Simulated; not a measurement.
Bulk crystal (NaScSe2) after relaxation:

```
Na Sc Se
1.0
     1.96985    1.13730    6.96273
    -1.96985    1.13730    6.96273
     0.00000   -2.27459    6.96273
Na Sc Se
1 1 2
Direct
  0.00000 0.00000 0.00000
  0.50000 0.50000 0.50000
  0.23931 0.23931 0.23931
  0.76069 0.76069 0.76069
```

Miller indices refer to the conventional cell of R-3m (No. 166), a = 3.940 Å, b = 3.940 Å, c = 20.888 Å, α = 90.00°, β = 90.00°, γ = 120.00°. The bulk's gap is 1.29 eV.

The (001) slab of 8 planes, 12.4 Å thick with 15 Å of vacuum as cut; outer planes Se (top) and Sc (bottom).

Computed with an electronic-structure code, DFT PBE, scalar-relativistic, plane waves, PAW. Cutoff 420 eV; k points 9×9×1 on the computed 8-atom cell (Γ-centred); Gaussian smearing, width 0.05 eV; no spin polarisation. A dipole correction removes the field between periodic images along c.

This cut of an insulator is polar or leaves open shells, so the slab is metallic here; real surfaces compensate by reconstruction or adsorbates. The slab's middle planes relax by over 3 % too, so it holds no bulk-like region.

Results for the relaxed slab:

```
Surface energy (mean of both faces)   : 3.04 J/m²
Gap of the slab on the mesh           : none (metal or semimetal)
Work function                         : 6.99 eV (top), 3.85 eV (bottom)
Dipole of the slab along +c, per cell : -0.23 e·Å
```

Relaxation lowers the energy by 0.113 J/m² a face; the largest move is 0.179 Å.

```csv
plane (bottom to top),atoms,"spacing to next, bulk (Å)",relaxed (Å),change (%)
1,Sc,1.517,1.249,-17.7
2,Se,1.964,2.238,+13.9
3,Na,1.964,1.765,-10.2
4,Se,1.517,1.584,+4.4
5,Sc,1.517,1.448,-4.6
6,Se,1.964,2.206,+12.3
7,Na,1.964,1.942,-1.1
8,Se,,,
```

Spin polarisation was left out, and a magnetic state may lie lower. In some of the runs charge leaks into the vacuum, so their work functions can be off.

Wall times, where recorded: PBE single point (2 runs, 4 to 8 atoms), 11 to 41 s each; PBE cell relaxation (4 atoms), 47 s; PBE relaxation (8 atoms), 3 min. They ran on one thread of AMD EPYC 9R45 (Zen 5), where recorded. The times give a sense of scale, and aren't a controlled comparison. Some hosts were shared, and the program was a development build.
